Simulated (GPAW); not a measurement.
**FeCu in GPAW: the effect of starting spin order**

Crystal: FeCu.

```
Cu Fe
1.0
     1.43827   -1.98793    0.00000
     1.43827    1.98793    0.00000
     0.00000    0.00000    4.13814
Cu Fe
1 1
Direct
  0.50000 0.50000 0.50000
  0.00000 0.00000 0.00000
```

The cell comes from a database or a generator and needn't be the stable form of this composition.

Alike in all runs:

| Quantity | Value |
| --- | --- |
| Program | GPAW 26.7.0 |
| Task | single point |
| Functional | LDA |
| Potentials or basis | the program's PAW data sets (release 1.2.1) made for this functional |
| Cutoff | 600 eV |
| Basis | pw |
| k mesh | 9 × 9 × 5 |
| Occupations | fermi-dirac, width 0.05 eV |

| starting spin order | energy over the lowest run (meV/atom) | final net moment (μB) | final largest site moment (μB) |
| --- | --- | --- | --- |
| non-magnetic | ? | ? | ? |
| ferromagnetic | 0.0 | 2.40 | 2.31 |
| antiferromagnetic | 0.0 | -2.40 | 2.31 |
| ferrimagnetic | 0.0 | -2.40 | 2.31 |

Task: What does the run with starting spin order non-magnetic give?

Result: Energy over the lowest run 237.8 meV/atom; final net moment 0.00 μB; final largest site moment 0.00 μB.

Timing: 4 timed runs behind this (LDA single point; inputs of 2 atoms) took 31 to 61 s of wall time each, on one thread of Arm Neoverse V2. The hosts were shared with other jobs.
